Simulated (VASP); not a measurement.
# Mn (Im-3m) in VASP: settings compared, part 2 of 2

VASP 6.6.1. The steps go on from the part before.

## Step 3: Hyperfine couplings, PBEsol+rVV10, collinear spin, random start

Contents of INCAR:

```
SYSTEM = Mn
PREC     = Accurate       ! precision mode
ENCUT    = 550            ! plane-wave cutoff, eV
EDIFF    = 1E-6           ! SCF threshold, eV
ISMEAR   = 0              ! smearing method
SIGMA    = 0.01           ! smearing width, eV
LREAL    = .FALSE.        ! projectors in reciprocal space
LASPH    = .TRUE.         ! aspherical terms in the spheres
NELM     = 120            ! most SCF steps
ALGO     = Normal         ! electronic algorithm
ISIF     = 2              ! what is computed and relaxed
LWAVE    = .FALSE.        ! write WAVECAR
LCHARG   = .FALSE.        ! write CHGCAR
ISPIN    = 2              ! spin polarisation
MAGMOM   = 3.7 3.72       ! initial moments
LORBIT   = 11             ! projections on sites
LMAXMIX  = 4              ! l up to which the mixer works
GGA      = PS             ! functional
LUSE_VDW = .TRUE.       
IVDW_NL  = 2            
BPARAM   = 20.0         
CPARAM   = 0.0093       
LHYPERFINE= .TRUE.
```

Contents of Mn.cif:

```cif
data_Mn
_cell_length_a 3.08100000
_cell_length_b 3.08100000
_cell_length_c 3.08100000
_cell_angle_alpha 90.00000000
_cell_angle_beta 90.00000000
_cell_angle_gamma 90.00000000
_space_group_name_H-M_alt 'Im-3m'
_space_group_name_Hall '-I 4 2 3'
_space_group_IT_number 229
loop_
_space_group_symop_operation_xyz
'x,y,z'
'-x,-y,-z'
'-y,x,z'
'y,-x,-z'
'-x,-y,z'
'x,y,-z'
'y,-x,z'
'-y,x,-z'
'x,-y,-z'
'-x,y,z'
'-y,-x,-z'
'y,x,z'
'-x,y,-z'
'x,-y,z'
'y,x,-z'
'-y,-x,z'
'z,x,y'
'-z,-x,-y'
'z,-y,x'
'-z,y,-x'
'z,-x,-y'
'-z,x,y'
'z,y,-x'
'-z,-y,x'
'-z,x,-y'
'z,-x,y'
'-z,-y,-x'
'z,y,x'
'-z,-x,y'
'z,x,-y'
'-z,y,x'
'z,-y,-x'
'y,z,x'
'-y,-z,-x'
'x,z,-y'
'-x,-z,y'
'-y,z,-x'
'y,-z,x'
'-x,z,y'
'x,-z,-y'
'-y,-z,x'
'y,z,-x'
'-x,-z,-y'
'x,z,y'
'y,-z,-x'
'-y,z,x'
'x,-z,y'
'-x,z,-y'
'x+1/2,y+1/2,z+1/2'
'-x+1/2,-y+1/2,-z+1/2'
'-y+1/2,x+1/2,z+1/2'
'y+1/2,-x+1/2,-z+1/2'
'-x+1/2,-y+1/2,z+1/2'
'x+1/2,y+1/2,-z+1/2'
'y+1/2,-x+1/2,z+1/2'
'-y+1/2,x+1/2,-z+1/2'
'x+1/2,-y+1/2,-z+1/2'
'-x+1/2,y+1/2,z+1/2'
'-y+1/2,-x+1/2,-z+1/2'
'y+1/2,x+1/2,z+1/2'
'-x+1/2,y+1/2,-z+1/2'
'x+1/2,-y+1/2,z+1/2'
'y+1/2,x+1/2,-z+1/2'
'-y+1/2,-x+1/2,z+1/2'
'z+1/2,x+1/2,y+1/2'
'-z+1/2,-x+1/2,-y+1/2'
'z+1/2,-y+1/2,x+1/2'
'-z+1/2,y+1/2,-x+1/2'
'z+1/2,-x+1/2,-y+1/2'
'-z+1/2,x+1/2,y+1/2'
'z+1/2,y+1/2,-x+1/2'
'-z+1/2,-y+1/2,x+1/2'
'-z+1/2,x+1/2,-y+1/2'
'z+1/2,-x+1/2,y+1/2'
'-z+1/2,-y+1/2,-x+1/2'
'z+1/2,y+1/2,x+1/2'
'-z+1/2,-x+1/2,y+1/2'
'z+1/2,x+1/2,-y+1/2'
'-z+1/2,y+1/2,x+1/2'
'z+1/2,-y+1/2,-x+1/2'
'y+1/2,z+1/2,x+1/2'
'-y+1/2,-z+1/2,-x+1/2'
'x+1/2,z+1/2,-y+1/2'
'-x+1/2,-z+1/2,y+1/2'
'-y+1/2,z+1/2,-x+1/2'
'y+1/2,-z+1/2,x+1/2'
'-x+1/2,z+1/2,y+1/2'
'x+1/2,-z+1/2,-y+1/2'
'-y+1/2,-z+1/2,x+1/2'
'y+1/2,z+1/2,-x+1/2'
'-x+1/2,-z+1/2,-y+1/2'
'x+1/2,z+1/2,y+1/2'
'y+1/2,-z+1/2,-x+1/2'
'-y+1/2,z+1/2,x+1/2'
'x+1/2,-z+1/2,y+1/2'
'-x+1/2,z+1/2,-y+1/2'
loop_
_atom_site_label
_atom_site_type_symbol
_atom_site_symmetry_multiplicity
_atom_site_Wyckoff_symbol
_atom_site_fract_x
_atom_site_fract_y
_atom_site_fract_z
_atom_site_occupancy
Mn1 Mn 2 a 0.0000000000 0.0000000000 0.0000000000 1
```

Contents of KPOINTS:

```
Automatic mesh
0
G
  9 9 9
  0 0 0
```

Contents of POSCAR:

```
Mn
 1.0000000000000000
     3.0810000000000000    0.0000000000000000    0.0000000000000000
     0.0000000000000000    3.0810000000000000    0.0000000000000000
     0.0000000000000000    0.0000000000000000    3.0810000000000000
 Mn 
   2
Cartesian
  0.0000000000000000  0.0000000000000000  0.0000000000000000
  1.5405000000000000  1.5405000000000000  1.5405000000000000
```

Potentials or basis: VASP PAW PBE potentials, release 64 (Mn_GW).

Launch:

```bash
$ ase convert -i cif -o vasp Mn.cif POSCAR
$ cat potpaw_PBE.64/Mn_GW/POTCAR > POTCAR
$ mpirun -np 1 vasp_std > vasp.out
```

OUTCAR:

```text
SYSTEM = Mn
   PREC = Accurate
   ENCUT = 550
   EDIFF = 1E-6
   ISMEAR = 0
   LREAL = .FALSE.
   LASPH = .TRUE.
   NELM = 120
   ISIF = 2
   ISPIN = 2
   LORBIT = 11
   GGA = PS
   IVDW_NL = 2
   BPARAM = 20.0

 ion  position               nearest neighbor table
   1  0.000  0.000  0.000-   2 2.67   2 2.67   2 2.67   2 2.67   2 2.67   2 2.67   2 2.67   2 2.67

   2  0.500  0.500  0.500-   1 2.67   1 2.67   1 2.67   1 2.67   1 2.67   1 2.67   1 2.67   1 2.67

  LATTYP: Found a simple cubic cell.
 ALAT       =     3.0810000000

  Lattice vectors:

 A1 = (   3.0810000000,   0.0000000000,   0.0000000000)
 A2 = (   0.0000000000,   3.0810000000,   0.0000000000)
 A3 = (   0.0000000000,   0.0000000000,   3.0810000000)

Analysis of symmetry for initial positions (statically):
=====================================================================
 Subroutine PRICEL returns following result:

  LATTYP: Found a body centered cubic cell.
 ALAT       =     3.0810000000

  Lattice vectors:

 A1 = (   1.5405000000,   1.5405000000,  -1.5405000000)
 A2 = (  -1.5405000000,   1.5405000000,   1.5405000000)
 A3 = (   1.5405000000,  -1.5405000000,   1.5405000000)

   2 primitive cells build up your supercell.

 Routine SETGRP: Setting up the symmetry group for a
 simple cubic supercell.

 Subroutine GETGRP returns: Found 48 space group operations
 (whereof 48 operations were pure point group operations)
 out of a pool of 48 trial point group operations.

The static configuration has the point symmetry O_h .

Analysis of symmetry for dynamics (positions and initial velocities):
=====================================================================
 Subroutine PRICEL returns following result:

  LATTYP: Found a body centered cubic cell.
 ALAT       =     3.0810000000

  Lattice vectors:

 A1 = (   1.5405000000,   1.5405000000,  -1.5405000000)
 A2 = (  -1.5405000000,   1.5405000000,   1.5405000000)
 A3 = (   1.5405000000,  -1.5405000000,   1.5405000000)

   2 primitive cells build up your supercell.

 Routine SETGRP: Setting up the symmetry group for a
 simple cubic supercell.

 Subroutine GETGRP returns: Found 48 space group operations
 (whereof 48 operations were pure point group operations)
 out of a pool of 48 trial point group operations.

The dynamic configuration has the point symmetry O_h .

Analysis of structural, dynamic, and magnetic symmetry:
=====================================================================
 Subroutine PRICEL returns:
 Original cell was already a primitive cell.

 Routine SETGRP: Setting up the symmetry group for a
 simple cubic supercell.

 Subroutine GETGRP returns: Found 48 space group operations
[... 166 lines left out ...]

 val. band max:        3.9341457528   @ k =   0.2222   0.2222   0.1111
 cond. band min:       3.9477637747   @ k =   0.4444   0.3333   0.1111
 fundamental gap:      0.0136180219
 Fermi energy:         3.9431887877

 spin component 1

 k-point     1 :       0.0000    0.0000    0.0000
  band No.  band energies     occupation
      1      -3.1926      1.00000
      2       0.4589      1.00000
      3       0.4589      1.00000
      4       2.4719      1.00000
      5       2.4719      1.00000
      6       2.4719      1.00000
      7       3.5628      1.00000
      8       3.5628      1.00000
      9       4.4685      0.00000
     10       4.4685      0.00000
     11       4.4685      0.00000
     12      12.2119      0.00000
     13      12.2119      0.00000
     14      12.2119      0.00000
[... 598 lines left out ...]
      1       1.4197      1.00000
      2       1.5639      1.00000
      3       1.5639      1.00000
      4       1.7557      1.00000
      5       1.7557      1.00000
      6       1.7727      1.00000
      7       3.7337      1.00000
      8       3.7337      1.00000
      9       3.7377      1.00000
     10       3.7377      1.00000
     11       9.2961      0.00000
     12      10.5867      0.00000
     13      10.5867      0.00000
     14      11.8218      0.00000
     15      12.4435      0.00000
 Fermi energy:         3.9431887877

 spin component 2

 k-point     1 :       0.0000    0.0000    0.0000
  band No.  band energies     occupation
      1      -2.7661      1.00000
      2       2.2165      1.00000
      3       2.2165      1.00000
      4       4.4520      0.00000
      5       4.4520      0.00000
      6       4.4520      0.00000
      7       6.0891      0.00000
      8       6.0891      0.00000
      9       6.6784      0.00000
     10       6.6784      0.00000
     11       6.6784      0.00000
     12      12.7881      0.00000
     13      12.7881      0.00000
     14      12.7881      0.00000
[... 599 lines left out ...]
      2       3.1112      1.00000
      3       3.1187      1.00000
      4       3.1187      1.00000
      5       3.2123      1.00000
      6       3.2123      1.00000
      7       6.3146      0.00000
      8       6.3146      0.00000
      9       6.3197      0.00000
     10       6.3197      0.00000
     11      10.5701      0.00000
     12      11.7167      0.00000
     13      11.7167      0.00000
     14      12.8615      0.00000
     15      13.4476      0.00000

------------------------ aborting loop because EDIFF is reached ----------------------------------------

  FORCE on cell =-STRESS in cart. coord.  units (eV):
  Direction    XX          YY          ZZ          XY          YZ          ZX
  --------------------------------------------------------------------------------------
  -------------------------------------------------------------------------------------
  Total       -5.4938319     -5.4938319     -5.4938319      0.0000000     -0.0000000     -0.0000000
  in kB     -300.9614383   -300.9614383   -300.9614383      0.0000000     -0.0000000     -0.0000000
  external PRESSURE =    -300.9614383 kB  Pullay stress =       0.0000000 kB

 VOLUME and BASIS-vectors are now :
 -----------------------------------------------------------------------------
  energy-cutoff  :      550.00
  volume of cell :       29.25
      direct lattice vectors                 reciprocal lattice vectors
     3.081000000  0.000000000  0.000000000     0.324569945  0.000000000  0.000000000
     0.000000000  3.081000000  0.000000000     0.000000000  0.324569945  0.000000000
     0.000000000  0.000000000  3.081000000     0.000000000  0.000000000  0.324569945

 POSITION                                       TOTAL-FORCE (eV/Angst)
 -----------------------------------------------------------------------------------
      0.00000      0.00000      0.00000         0.000000      0.000000      0.000000
      1.54050      1.54050      1.54050         0.000000      0.000000      0.000000
 -----------------------------------------------------------------------------------
    total drift:                                0.000000      0.000000     -0.000000

  FREE ENERGIE OF THE ION-ELECTRON SYSTEM (eV)
  ---------------------------------------------------
  free  energy   TOTEN  =       -17.4667990213 eV

  energy  without entropy=      -17.4665797348  energy(sigma->0) =      -17.46668938

 Fermi contact (isotropic) hyperfine coupling parameter (MHz)
 -------------------------------------------------------------
  ion      A_pw      A_1PS     A_1AE     A_1c      A_tot
 -------------------------------------------------------------
   1      13.020    13.018    -0.125   -11.670    -0.123
   2      13.040    13.037    -0.099   -11.689    -0.097
 -------------------------------------------------------------

 Dipolar hyperfine coupling parameters (MHz)
 ---------------------------------------------------------------------
  ion      A_xx      A_yy      A_zz      A_xy      A_xz      A_yz
 ---------------------------------------------------------------------
   1      -0.000    -0.000     0.000     0.000     0.000     0.000
   2      -0.000    -0.000     0.000     0.000     0.000     0.000
 ---------------------------------------------------------------------

 Total hyperfine coupling parameters after diagonalization (MHz)
 (convention: |A_zz| > |A_xx| > |A_yy|)
 ----------------------------------------------------------------------
  ion      A_xx      A_yy      A_zz     asymmetry (A_yy - A_xx)/ A_zz
 ----------------------------------------------------------------------
   1      -0.123    -0.123    -0.123      -0.001
   2      -0.097    -0.096    -0.097      -0.001
 ---------------------------------------------------------------------

 total charge

# of ion       s       p       d       f       tot
--------------------------------------------------
    1        0.400   0.378   5.089   0.007   5.874
    2        0.400   0.378   5.089   0.007   5.874
--------------------------------------------------
tot          0.800   0.756  10.178   0.015  11.748

 magnetization (x)

# of ion       s       p       d       f       tot
--------------------------------------------------
    1       -0.010  -0.015   2.311   0.002   2.288
    2       -0.010  -0.015   2.316   0.002   2.293
--------------------------------------------------
tot         -0.021  -0.031   4.628   0.005   4.581
```

Run time: 1.7 min. Hardware: 1 thread of Intel Xeon Platinum 8559C (Emerald Rapids), shared host; peak memory 0.23 GiB.

Results:

```
Free energy                                           : -17.4668 eV
Pressure                                              : -30.1 GPa
Band gap on the k mesh                                : none (metal or under the smearing width)
Net moment                                            : 4.68 μB per cell
Site moments                                          : Mn +2.29 μB
Valence electrons inside the program's atomic spheres : Mn 5.87
```

Hyperfine coupling, principal values (MHz):
| atom | values |
| --- | --- |
| 1 Mn | -0.1, -0.1, -0.1 |
| 2 Mn | -0.1, -0.1, -0.1 |

Caveat: the pressure on the cell as given is tens of GPa; the PAW data sets were made with another functional, which shifts forces and pressure a little; pairwise dispersion overbinds metals, which lowers pressure and volume.

## Step 4: Relaxation of cell and atoms, PBE+D3+U, collinear spin, ferrimagnetic start (volume scaled by 0.96)

Contents of INCAR:

```
PREC = Accurate
ENCUT = 600
EDIFF = 1E-7
ISMEAR = -1
SIGMA = 0.1
LREAL = False
LASPH = True
NELM = 100
ALGO = Fast
ISIF = 3
LWAVE = False
LCHARG = False
ISPIN = 2
MAGMOM = 4 -2
LORBIT = 11
LMAXMIX = 4
LDAU = True
LDAUTYPE = 2
LDAUL = 2
LDAUU = 5
LDAUJ = 1
LDAUPRINT = 1
GGA = PE
IVDW = 11
IBRION = 2
NSW = 60
EDIFFG = -0.005
```

Contents of KPOINTS:

```
regular mesh
0
Gamma
  9 9 9
```

Contents of POSCAR:

```
Mn
1.0
    3.0393597604      0.0000000000      0.0000000000
    0.0000000000      3.0393597604      0.0000000000
    0.0000000000      0.0000000000      3.0393597604
Mn
2
Direct
    0.0000000000      0.0000000000      0.0000000000
    0.5000000000      0.5000000000      0.5000000000
```

Potentials or basis: VASP PAW PBE potentials, release 64 (Mn_pv).

Launch:

```bash
$ cat potpaw_PBE.64/Mn_pv/POTCAR > POTCAR
$ mpirun -np 1 vasp_std > vasp.out
```

Wall time 85 s (1 thread of Intel Xeon Platinum 8559C (Emerald Rapids), shared host); peak memory 0.18 GiB.

Results (log left out):

```
Free energy                                           : -14.2053 eV
Relaxed volume                                        : 17.16 Å³/atom
Relaxed cell                                          : a = 3.250 Å, b = 3.250 Å, c = 3.250 Å, α = 90.00°, β = 90.00°, γ = 90.00°
Space group after relaxing (to 0.05 Å)                : Im-3m (No. 229)
Energy gained by relaxing                             : 407.3 meV/atom
Ionic steps                                           : 5
Pressure after relaxing                               : 0.0 GPa
Band gap on the k mesh                                : none (metal or under the smearing width)
Net moment                                            : 0.00 μB per cell
Site moments                                          : Mn +4.38, -4.38 μB
Valence electrons inside the program's atomic spheres : Mn 11.39
Dispersion energy per atom                            : -0.369 eV
```

The path:
```tsv
step	energy change (eV)	largest force (eV/Å)	pressure (GPa)	volume (Å³)
1	0.0000	0.0000	22.86	28.08
2	-0.7794	0.0000	-3.88	37.03
3	-0.7960	0.0000	-2.92	36.25
4	-0.8121	0.0000	-1.13	35.00
5	-0.8145	0.0000	0.02	34.32
```

Final structure:
```
Mn
1.0
     3.24972    0.00000    0.00000
     0.00000    3.24972    0.00000
     0.00000    0.00000    3.24972
Mn
2
Direct
  0.00000 0.00000 0.00000
  0.50000 0.50000 0.50000
```

Levels at points of the mesh, in eV from the Fermi level:
Spin up:
```
           k point  band 10  band 11  band 12  band 13  band 14  band 15  band 16  band 17
(0.00, 0.00, 0.00)    -4.71    -4.71    -4.71     1.32     1.32     2.72     2.72     2.72
```
Spin down:
```tsv
k point	band 11	band 12	band 13	band 14	band 15	band 16
(0.00, 0.00, 0.00)	-4.71	-4.71	1.32	1.32	2.72	2.72
```

Eigenvalues of the final occupation matrices:
| site | spin | trace | eigenvalues |
| --- | --- | --- | --- |
| site 1 d | 1 | 4.53 | 0.90 0.90 0.90 0.92 0.92 |
| site 1 d | 2 | 0.29 | 0.03 0.03 0.08 0.08 0.08 |
| site 2 d | 1 | 0.29 | 0.03 0.03 0.08 0.08 0.08 |
| site 2 d | 2 | 4.53 | 0.90 0.90 0.90 0.92 0.92 |

Caveat: pairwise dispersion overbinds metals, which lowers pressure and volume; the U is typed as a test and isn't derived for this compound.

## Step 5: The runs side by side

```tsv
task	level	potentials or basis	spin	U	cell	cutoff (eV)	smearing	LDAUTYPE	hund's J	supercell matrix	gap on the mesh (eV)	pressure (GPa)	moment (μB)
band structure	r2SCAN+rVV10+U	VASP PAW PBE potentials, release 54 (Mn_pv)	collinear, ferrimagnetic start	Mn d U = 4.5 eV, J = 1.0 eV	as given	520	methfessel-paxton 0.2 eV	2	1	[0, 1, 1, 1, 0, 1, 1, 1, 0]	-	21.8	0.00
hyperfine couplings	PBEsol+rVV10	VASP PAW PBE potentials, release 64 (Mn_GW)	collinear, random start	-	as given	550	gaussian 0.01 eV	-	-	-	none	-30.1	4.68
relaxation of cell and atoms	PBE+D3+U	VASP PAW PBE potentials, release 64 (Mn_pv)	collinear, ferrimagnetic start	Mn d U = 5 eV, J = 1.0 eV	relaxed from: volume scaled by 0.96	600	fermi-dirac 0.1 eV	2	1	[0, 1, 1, 1, 0, 1, 1, 1, 0]	none	0.0	0.00
```

Alike in all rows: k mesh 9 × 9 × 9.

Caveats: pairwise dispersion overbinds metals, which lowers pressure and volume; the PAW data sets were made with another functional, which shifts forces and pressure a little (some runs); the U is typed as a test and isn't derived for this compound (some runs); the pressure on the cell as given is tens of GPa (some runs).

Total energies depend on the potentials used, so only differences within one code and one set of settings carry meaning.
